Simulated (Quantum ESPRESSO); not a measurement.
Cs:

```
CELL_PARAMETERS angstrom
0.00000 3.94834 3.94834
3.94834 0.00000 3.94834
3.94834 3.94834 0.00000
ATOMIC_POSITIONS crystal
Cs 0.00000 0.00000 0.00000
```

This isn't the form of Cs at room conditions, which is bcc.

| Quantity | Value |
| --- | --- |
| Program | Quantum ESPRESSO 7.5 |
| Task | single point |
| Functional | PBEsol |
| Potentials or basis | GBRV 1.5 PBEsol |
| Cutoff | 612 eV |
| Density cutoff | 4898 eV |
| k mesh | 6 × 6 × 6 |
| Occupations | fermi-dirac, width 0.05 eV |
| Spin | no spin polarisation |

On this cell: pressure -0.2 GPa; band gap on the k mesh none (metal or under the smearing width).

The same run follows on a disturbed copy (cell strained at random at fixed volume):

```xyz
1
Lattice="-0.0830 3.9092 3.9483 3.8928 -0.0613 3.9266 3.9027 3.8973 -0.0712" Properties=species:S:1:pos:R:3 pbc="T T T"
Cs    0.0231   -0.0018    0.0548
```

Problem. What does the disturbed cell give?

Solution. The energy (extrapolated to zero smearing) moves by +0.4 meV/atom; pressure -0.2 GPa; band gap on the k mesh none (metal or under the smearing width).

Run times: of two timed runs behind this (PBEsol single point), the shorter needed 14 s of wall time and the longer 47 s, on 2 MPI ranks of Arm Neoverse V2. Launch command of the longer: `OMP_NUM_THREADS=1 mpirun -n 2 pw.x -nk 2 -in pw.in > pw.out`. The hosts were shared, so the times are rough.
